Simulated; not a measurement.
Input for the program (plane-wave DFT, PAW):

```yaml
crystal:
  lattice:
    - [3.8486134137, 0.0, 0.1513132]
    - [0.0, 3.855460336, 0.0]
    - [0.2449248, 0.0, 6.2506033584]
  atoms:
    - { symbol: Tl, position: [0.5325505893, -0.0201622595, 0.2616291497] }
    - { symbol: Tl, position: [-0.0325505893, 0.4798377405, 0.7383708503] }
    - { symbol: F, position: [0.529571875, 0.0201622595, 0.8669928465] }
    - { symbol: F, position: [-0.029571875, 0.5201622595, 0.1330071535] }
basis:
  ecutwfc: 420
kpoints:
  mp_grid: { grid: [6, 6, 4] }
hamiltonian:
  xc: pbe
scf:
  occupations: { method: gaussian, width: 0.02 }
output:
  forces: true
  stress: true
  eigenvalues: true
```

Run as
```bash
dft run input.yaml --threads 1 --pin off --max-ram 1331MiB --backend cpu --events-out ev --progress --plain --runs-dir out
```

The calculation used DFT PBE, scalar-relativistic, plane waves, PAW.

Abridged output:

```
Pseudopotentials: kind: paw
Pseudopotential: Tl, paw, valence charge 13, recommended cutoff 420 eV (normal)
Pseudopotential: F, paw, valence charge 7, recommended cutoff 420 eV (normal)
Functional definition: PBE
Crystal: 4 atoms, lattice volume = 92.605 Å³
Basis set: ecut = 420 eV, 1833 PW (Γ), exchange–correlation on 54×54×90 points (8 copies of the dense FFT grid, shifted against one another)
Bands: 24, of which v1, the nominal top of the filled ones, is band 20 counted from 1 (19 counted from 0)
Symmetry: 2 space group operations
Space group: P21 (ITA 4), of the structure as read, at distance tolerance 4.5e-5 Å
k-points: 56 of 144 (time reversal used)
Initial density: superposition of atomic densities (neutral atoms: chi_scale 0, normalization atom), corrected by the library's trained network
Initial wavefunctions: pseudopotential atomic-orbital guess
Functional: x = pbe(κ = 0.804, μ = 0.21951497), c = pbe(β = 0.06672455)
SCF iter   1: F=—  HF=-24506.308301 eV  |F-HF|=—  |Δ(HF+E_count)|=         —  Δρ=1.28e-3  dr2=1.24e-3  ethr=1.77e-3  ⟨swp⟩=5.4  Hψ=5563  notcnv=0
SCF iter   2: F=—  HF=-24506.312200 eV  |F-HF|=—  |Δ(HF+E_count)|=   3.90e-3  Δρ=6.62e-4  dr2=3.65e-4  ethr=3.09e-6  ⟨swp⟩=2.0  Hψ=3009  notcnv=0
SCF iter   3: F=—  HF=-24506.312485 eV  |F-HF|=—  |Δ(HF+E_count)|=   2.85e-4  Δρ=1.45e-4  dr2=4.06e-5  ethr=9.13e-7  ⟨swp⟩=3.0  Hψ=2564  notcnv=0
SCF iter   4: F=—  HF=-24506.312461 eV  |F-HF|=—  |Δ(HF+E_count)|=   2.36e-5  Δρ=4.72e-5  dr2=2.06e-6  ethr=1.01e-7  ⟨swp⟩=2.0  Hψ=1792  notcnv=0
SCF iter   5: F=—  HF=-24506.312464 eV  |F-HF|=—  |Δ(HF+E_count)|=   2.64e-6  Δρ=1.97e-5  dr2=2.84e-7  ethr=5.15e-9  ⟨swp⟩=2.5  Hψ=2344  notcnv=0
SCF iter   6: F=—  HF=-24506.312464 eV  |F-HF|=—  |Δ(HF+E_count)|=   1.86e-7  Δρ=2.01e-5  dr2=2.39e-7  ethr=2.50e-10  ⟨swp⟩=5.3  Hψ=5834  notcnv=0
SCF iter   7: F=-24506.312464 eV  HF=-24506.312464 eV  |F-HF|=1.35e-9  |Δ(HF+E_count)|=   3.69e-8  Δρ=3.78e-6  dr2=1.02e-8  ethr=2.50e-10  ⟨swp⟩=2.6  Hψ=4677  notcnv=0
SCF 1 converged in 7 iterations: F = -24506.312464 eV  dr2 = 1.02e-8
SCF converged after 7 iterations
Free energy (F): -24506.312464 eV
Harris-Foulkes:  -24506.312464 eV  (|F-HF|=1.35e-9)
Internal energy: -24506.312464 eV  (E = F + TS)
E sigma→0 (E₀):  -24506.312464 eV
Fermi energy:    5.657952 eV
--- Per-component energies (eV) ---
  E_band       = -126.786770
  E_kinetic    = 1075.622971
  E_local      = -3340.709034  (includes V_loc(G=0)·N_el)
  E_nonlocal   = 782.644079
  E_hartree    = 1258.133482
  E_xc         = -621.197432
  E_vxc        = -488.153102  (∫ρ·V_xc dr)
  E_paw        = -20726.027708  (= ΣΔE_a)
  E_vpaw       = -672.459894  (= ΣTr[D̂ρ^β])
  E_aug_tail   = 0.004152  (compensation charges beyond the density's cutoff)
  E_ewald      = -2934.782974
  E_smearing   =  0.000000  (= −TS)
--- Forces (eV/Å), atoms counted from 1 ---
  atom   1  Tl    -0.08845267     0.04953483    -0.28354244
  atom   2  Tl     0.08845267     0.04953483     0.28354244
  atom   3  F     -0.00998343    -0.04952525    -0.12769555
  atom   4  F      0.00998343    -0.04952525     0.12769555
--- Stress (GPa, compression-positive) ---
       -0.032155       0.000000      -0.459219
        0.000000      -0.048325       0.000000
       -0.459219       0.000000      -0.266872
  P = ⅓ Tr σ = -0.1158 GPa (-1.158 kbar)
--- Band table (eV; the first three rows and the last of 56) ---
  k-point 0: bands = ["-16.3644", "-16.1623", "-4.9207", "-4.8739", "-4.8018", "-4.7582", "-4.7379", "-4.6849", "-4.6509", "-4.6471", "-4.6058", "-4.5928", "-0.1981", "0.2204", "1.7062", "1.9965", "2.0786", "2.5240", "2.5720", "4.0598", "8.1964", "11.8722", "11.9063", "13.1320"]
  k-point 1: bands = ["-16.3631", "-16.1624", "-4.9162", "-4.8775", "-4.8350", "-4.7367", "-4.7219", "-4.6801", "-4.6524", "-4.6367", "-4.6235", "-4.6156", "-0.6432", "0.7574", "1.8671", "2.0202", "2.1243", "2.5192", "2.5709", "3.7812", "8.5178", "11.7092", "11.8346", "12.3730"]
  k-point 2: bands = ["-16.3618", "-16.1625", "-4.9100", "-4.8831", "-4.8622", "-4.6985", "-4.6845", "-4.6833", "-4.6650", "-4.6592", "-4.6485", "-4.6231", "-0.8595", "0.9938", "2.0162", "2.0545", "2.3851", "2.5602", "2.5725", "3.3068", "9.0313", "11.1850", "11.6405", "11.8113"]
  k-point 55: bands = ["-16.2264", "-16.2264", "-4.8107", "-4.8107", "-4.7547", "-4.7547", "-4.7266", "-4.7266", "-4.5943", "-4.5943", "-4.5803", "-4.5803", "0.8500", "0.8500", "1.6295", "1.6295", "2.2435", "2.2435", "3.7519", "3.7519", "8.0270", "8.0270", "10.2517", "10.2517"]
```

Self-consistency was reached.

Spin–orbit coupling is left out, which can shift energies with elements as heavy as these.

Time and hardware: the PBE single point behind this (4 atoms in its input) took 6 s of wall time on one thread (processor not recorded). The program was a development build.
